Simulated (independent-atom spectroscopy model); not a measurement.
**Photoelectron survey of LiYO₂**

Material: LiYO₂, density 4.122 g/cm³ (from a cell in the Crystallography Open Database). Peak areas are calculated for a homogeneous solid (computed cross sections, dipole angular factors, TPP-2M paths, tabulated binding energies of the elements, no chemical shifts). The TPP-2M gap parameter is set to 0, which shortens the paths if the solid is an insulator. At this photon energy non-dipole terms are ignored and TPP-2M is extrapolated. Listed are full shells bound by more than 14 eV, with kinetic energy above 150 eV and area above 1 % of the strongest (a doublet is listed only if both partners pass the cuts on binding and kinetic energy, and then whole if its stronger partner passes 1 %); Auger lines and the 2s levels of N, O and F are left out, and shallow levels are bands in real solids.

Conditions: photon energy 2984.3 eV, 54.7° between source and analyser.

```
binding energy (eV)  assignment  relative intensity
               23.1     Y 4p3/2                 3.8
               24.4     Y 4p1/2                 2.0
               43.8        Y 4s                 2.8
              155.8     Y 3d5/2                10.3
              157.7     Y 3d3/2                 7.1
              298.8     Y 3p3/2                28.4
              310.6     Y 3p1/2                15.1
              392.0        Y 3s                16.0
              532.0        O 1s                22.0
             2080.0     Y 2p3/2               100.0
             2156.0     Y 2p1/2                49.9
             2373.0        Y 2s                26.5
```

Task: How do the shares of the listed intensity compare with the atomic fractions?

Result: Y: 92.3 % of the intensity, 25.0 % of the atoms; O: 7.7 % of the intensity, 50.0 % of the atoms. Subshell cross sections and mean free paths differ from peak to peak. No peak is listed for Li (not excited, outside the range or under the cut).
